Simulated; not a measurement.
# CdTe: convergence and cost

The task here is to estimate one member of a computed series from the others.

Method: DFT PBE, scalar-relativistic, plane waves, PAW.

### The starting structure

Symmetry: P3_121, No. 152, trigonal system. The conventional cell has a = 4.625 Å, b = 4.625 Å, c = 10.500 Å, α = 90.00°, β = 90.00°, γ = 120.00°. Around Cd (site symmetry 2) lie 4 Te at 2.89 to 2.91 Å. Te (site symmetry 2) has 4 Cd at 2.89 to 2.91 Å as nearest neighbours.

Coordinates:

```cif
data_structure
_symmetry_space_group_name_H-M 'P 1'
_symmetry_Int_Tables_number 1
_cell_length_a 4.6247
_cell_length_b 4.6247
_cell_length_c 10.5000
_cell_angle_alpha 90.000
_cell_angle_beta 90.000
_cell_angle_gamma 120.000
_cell_volume 194.48
loop_
_atom_site_label
_atom_site_type_symbol
_atom_site_fract_x
_atom_site_fract_y
_atom_site_fract_z
_atom_site_occupancy
Cd1 Cd 0.00000 0.49363 0.66667 1
Cd2 Cd 0.50637 0.50637 0.00000 1
Cd3 Cd 0.49363 0.00000 0.33333 1
Te1 Te 0.00000 0.49712 0.16667 1
Te2 Te 0.50288 0.50288 0.50000 1
Te3 Te 0.49712 0.00000 0.83333 1
```

Source of the structure: the Materials Project (structure only). It is taken as it stands there.

The first run:

input.yaml reads:

```yaml
crystal:
  lattice:
    - [4.6246684451, 0.0, 0.0]
    - [-2.3123342226, 4.0050803575, 0.0]
    - [0.0, 0.0, 10.499976]
  atoms:
    - { symbol: Cd, position: [0.0, 0.493627, 0.66666667] }
    - { symbol: Cd, position: [0.506373, 0.506373, 0.0] }
    - { symbol: Cd, position: [0.493627, 0.0, 0.33333333] }
    - { symbol: Te, position: [0.0, 0.497123, 0.16666667] }
    - { symbol: Te, position: [0.502877, 0.502877, 0.5] }
    - { symbol: Te, position: [0.497123, 0.0, 0.83333333] }
basis:
  ecutwfc: 420
kpoints:
  mp_grid: { grid: [6, 6, 2] }
hamiltonian:
  xc: pbe
scf:
  occupations: { method: gaussian, width: 0.1 }
output:
  forces: true
  stress: true
  eigenvalues: true
```

Started as:

```sh
dft run input.yaml --threads 1 --pin off --max-ram 2560MiB --backend cpu --events-out ev --progress --plain --runs-dir out
```

Among the steps run: Quick check of gap, pressure and forces; The base run, for reference; Plane-wave cutoff: 150 eV; Plane-wave cutoff set to 200 eV; Plane-wave cutoff set to 250 eV; Plane-wave cutoff: 300 eV; Plane-wave cutoff: 350 eV; Plane-wave cutoff set to 380 eV; Plane-wave cutoff set to 460 eV; Plane-wave cutoff set to 520 eV; Plane-wave cutoff: 600 eV; Plane-wave cutoff: 700 eV; Plane-wave cutoff set to 850 eV.

One of the session's tables, all rows but one given; the rest of the session is left out.

It belongs to the step «The sweep of the plane-wave cutoff side by side». 

| cutoff (eV) | ΔE (meV/atom) | pressure (GPa) | largest change of a force component (eV/Å) |
| --- | --- | --- | --- |
| 150 | 65910 | -5.03 | 0.159 |
| 200 | 10255 | -2.62 | 0.021 |
| 250 | 1214 | 0.19 | 0.006 |
| 300 | 91.4 | -0.16 | 0.000 |
| 350 | 4.84 | -0.19 | 0.000 |
| 380 | 2.55 | -0.19 | 0.000 |
| 420 | 1.69 | -0.19 | 0.000 |
| 460 | 0.72 | -0.19 | 0.000 |
| 520 | 0.21 | -0.19 | 0.000 |
| 600 | 0.10 | -0.19 | 0.000 |
| 700 | ? | ? | ? |
| 850 | 0.00 | -0.19 | 0.000 |

**Question.** Estimate the row for cutoff (eV) = 700.

Worked estimate for «ΔE (meV/atom)». A straight line through the neighbours (600, 0.10) and (850, 0.00) gives 0.10 + (0.00 − 0.10) × (700 − 600) / (850 − 600) = 0.06; a parabola fitted to 3 rows on both sides gives 0.02.

The run gave: ΔE (meV/atom): 0.04; pressure (GPa): -0.19; largest change of a force component (eV/Å): 0.000. In «ΔE (meV/atom)» the line misses by +0.02 and the parabola by -0.02.

Limits of these values: The settings are coarse, so take the values as rough. Warnings in the runs' records: cutoff below recommended.

Timing: 13 of the runs behind this (PBE single point; inputs of 6 atoms) took 10 s to 2.4 min of wall time each (median 51 s), on one thread of Intel Xeon Platinum 8259CL (Skylake/Cascade Lake). The hosts were shared, so the times are rough. The program was a development build.
